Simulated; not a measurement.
Na3CoN6O12: do the settings matter for the field gradients?

Cell: an entry of the Crystallography Open Database (COD), its atoms then relaxed with PBE in this cell.

Space group R-3m:H (No. 166); a = 7.8101, c = 14.8870 Å, γ = 120.00°.

| site | Wyckoff | site symmetry | x | y | z |
| --- | --- | --- | --- | --- | --- |
| Na1 | 6c | 3m | 0.0000 | 0.0000 | 0.2640 |
| Na3 | 3b | -3m | 0.0000 | 0.0000 | 0.5000 |
| Co | 3a | -3m | 0.0000 | 0.0000 | 0.0000 |
| N | 18h | .m | 0.7890 | 0.5780 | 0.4057 |
| O11 | 18h | .m | 0.7887 | 0.5773 | 0.4886 |
| O17 | 18h | .m | 0.8700 | 0.7400 | 0.3659 |

One atom of each set is listed; the run and its k-mesh use a cell of 22 atoms with edges of 6.70, 6.70, 6.70 Å.

Reference run. Method: Kohn–Sham DFT, PBE, plane waves and PAW, scalar-relativistic, collinear spin, 420 eV cutoff, Γ-centred 4×4×4 k-points, Fermi–Dirac smearing 0.02 eV. Start moments as typed (μB): 4 on each Co, none on the rest. The program fits them to the shells of the files, so those used differ somewhat.

Problem. The input is changed as follows: `scf.mixing.preconditioner`: not typed → kerker_dos. What happens to V_zz (10²¹ V/m²) and η?

Solution. 

| site | V_zz reference | η reference | V_zz changed | η changed |
| --- | --- | --- | --- | --- |
| Na1 | -0.97 | 0.00 | -0.97 | 0.00 |
| Na3 | -0.21 | 0.00 | -0.21 | 0.00 |
| Co | -0.47 | 0.00 | -0.47 | 0.00 |
| N | -6.62 | 0.02 | -6.62 | 0.02 |
| O11 | -19.22 | 0.66 | -19.22 | 0.66 |
| O17 | -19.33 | 0.76 | -19.33 | 0.76 |

All printed values agree. Mixing, solver and start steer the path to self-consistency, not the state that is reached here.

On the reference run: With these PAW files V_zz is typically within 2 to 3 % of all-electron values, but misses above 10 % occur on Co. The database entry as given showed forces above 3 eV/Å or a pressure above 30 GPa, though relaxing it moves no atom far. The start moments die out, and the run ends without spin.

Run times: of two timed runs behind this (inputs of 22 atoms), the shorter took 26 s of wall time and the longer 83 s, on 4 threads of Arm Neoverse V2. Launch command: `dft run input.yaml --threads 4 --pin off --max-ram 8192MiB --backend cpu --events-out ev --progress --plain --runs-dir out`. The hosts were shared with other jobs. The program was a development build.
